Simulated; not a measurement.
Relaxed free-standing sheet of C:

```
CELL_PARAMETERS angstrom
2.46570 -0.00001 0.00000
1.23286 2.13535 0.00000
0.00000 0.00000 26.00154
ATOMIC_POSITIONS crystal
C 0.16562 0.16562 0.50000
C 0.49896 0.49896 0.50000
```

All numbers below come from DFT PBE+D3(BJ), scalar-relativistic, plane waves, PAW. Plane waves to 420 eV, a k mesh through Γ of 21×21×1 on the computed 2-atom cell and Gaussian smearing (0.10 eV); no spin polarisation. No periodic images along c.

Q: What do its bands look like near the Fermi level?

A: Path Γ–M–K–Γ, 16 steps a segment, one row in 2; levels in eV from the Fermi level, bands counted among those of the PAW valence electrons:

| k (1/Å) | point | band 2 | band 3 | band 4 | band 5 | band 6 | band 7 |
| --- | --- | --- | --- | --- | --- | --- | --- |
| 0.000 | Γ | -7.62 | -3.05 | -3.05 | 3.26 | 4.03 | 4.62 |
| 0.184 |  | -7.51 | -3.42 | -3.25 | 3.38 | 4.16 | 4.75 |
| 0.368 |  | -7.18 | -4.43 | -3.75 | 3.76 | 4.54 | 5.13 |
| 0.552 |  | -6.64 | -5.84 | -4.41 | 4.39 | 5.17 | 5.77 |
| 0.736 |  | -7.44 | -5.89 | -5.06 | 5.26 | 6.04 | 6.67 |
| 0.919 |  | -9.10 | -5.64 | -4.97 | 5.48 | 6.38 | 7.22 |
| 1.103 |  | -10.72 | -6.07 | -3.91 | 3.79 | 7.51 | 7.82 |
| 1.287 |  | -12.23 | -6.34 | -2.88 | 2.35 | 7.42 | 9.37 |
| 1.471 | M | -13.25 | -6.44 | -2.36 | 1.68 | 7.37 | 11.11 |
| 1.577 |  | -13.22 | -6.57 | -2.33 | 1.67 | 7.56 | 11.15 |
| 1.684 |  | -13.15 | -6.96 | -2.21 | 1.64 | 8.09 | 11.26 |
| 1.790 |  | -13.02 | -7.54 | -2.02 | 1.57 | 8.90 | 11.43 |
| 1.896 |  | -12.85 | -8.25 | -1.76 | 1.45 | 9.92 | 11.60 |
| 2.002 |  | -12.65 | -9.01 | -1.43 | 1.25 | 11.03 | 11.25 |
| 2.108 |  | -12.46 | -9.75 | -1.02 | 0.95 | 10.91 | 12.09 |
| 2.215 |  | -12.38 | -10.35 | -0.55 | 0.53 | 10.69 | 12.62 |
| 2.321 | K | -12.61 | -10.57 | 0.00 | 0.00 | 10.62 | 12.87 |
| 2.533 |  | -11.67 | -10.02 | -1.30 | 1.29 | 10.75 | 11.26 |
| 2.745 |  | -10.54 | -8.97 | -2.74 | 2.81 | 9.22 | 9.89 |
| 2.958 |  | -9.23 | -7.74 | -4.12 | 4.54 | 7.42 | 8.21 |
| 3.170 |  | -7.78 | -6.43 | -5.33 | 5.93 | 6.37 | 6.72 |
| 3.382 |  | -6.32 | -6.24 | -5.16 | 4.76 | 5.55 | 6.16 |
| 3.595 |  | -7.04 | -4.74 | -4.07 | 3.93 | 4.71 | 5.30 |
| 3.807 |  | -7.48 | -3.54 | -3.32 | 3.43 | 4.20 | 4.79 |
| 4.019 | Γ | -7.62 | -3.05 | -3.05 | 3.26 | 4.03 | 4.62 |

Band gap: none (metal or semimetal).

Run time: the PBE+D3(BJ) single point behind this (2 atoms in its input) took 45 s (wall time) on one thread (processor not recorded). Launch command: `dft run input.yaml --threads 1 --pin off --max-ram 3072MiB --backend cpu --events-out ev --progress --plain --runs-dir out`. The program was a development build.
